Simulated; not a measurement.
All cells below were computed with PBEsol (plane-wave PAW, no spin polarisation, atoms fixed as given).

Task: Rank them by the largest force on an atom, smallest first.
A.
TiPbO3 (420 eV, 7×7×6 mesh on the cell that ran, as a rule the primitive one, methfessel-paxton 0.0475 eV)
Space group P4mm (No. 99). a = 3.962 Å, b = 3.962 Å, c = 4.146 Å, α = 90.00°, β = 90.00°, γ = 90.00°
```
atom  site  symmetry       x       y       z
  Pb    1a       4mm  0.0000  0.0000  0.0000
  Ti    1b       4mm  0.5000  0.5000  0.5325
   O    1b       4mm  0.5000  0.5000  0.0960
   O    2c      2mm.  0.5000  0.0000  0.5960
```
B.
AlAgSe2 (420 eV, 5×5×5 mesh on the cell that ran, as a rule the primitive one, fermi-dirac 0.0905 eV)
Space group I-42d (No. 122). a = 6.030 Å, b = 6.030 Å, c = 10.883 Å, α = 90.00°, β = 90.00°, γ = 90.00°
```csv
atom,site,symmetry,x,y,z
Ag,4a,-4..,0.0000,0.0000,0.0000
Se,8d,.2.,0.7700,0.7500,0.6250
Al,4b,-4..,0.5000,0.5000,0.0000
```
C.
HfGeTe (420 eV, 9×9×4 mesh on the cell that ran, as a rule the primitive one, fermi-dirac 0.1 eV)
Space group P4/nmm:1 (No. 129). a = 3.835 Å, b = 3.835 Å, c = 8.423 Å, α = 90.00°, β = 90.00°, γ = 90.00°
| atom | site | symmetry | x | y | z |
| --- | --- | --- | --- | --- | --- |
| Hf | 2c | 4mm | 0.0000 | 0.5000 | 0.2410 |
| Te | 2c | 4mm | 0.0000 | 0.5000 | 0.6200 |
| Ge | 2a | -4m2 | 0.0000 | 0.0000 | 0.0000 |

Result: A (0.40 eV/Å), B (0.57 eV/Å), C (0.80 eV/Å).

Origins: TiPbO3, a database entry at a rescaled volume; HfGeTe, a database entry at a rescaled volume; AlAgSe2, a database entry at a rescaled volume.

Run times: 3 timed runs behind this (inputs of 5 to 8 atoms) took 50 s to 2.3 min of wall time each, on one thread (processor not recorded). The program was a development build.
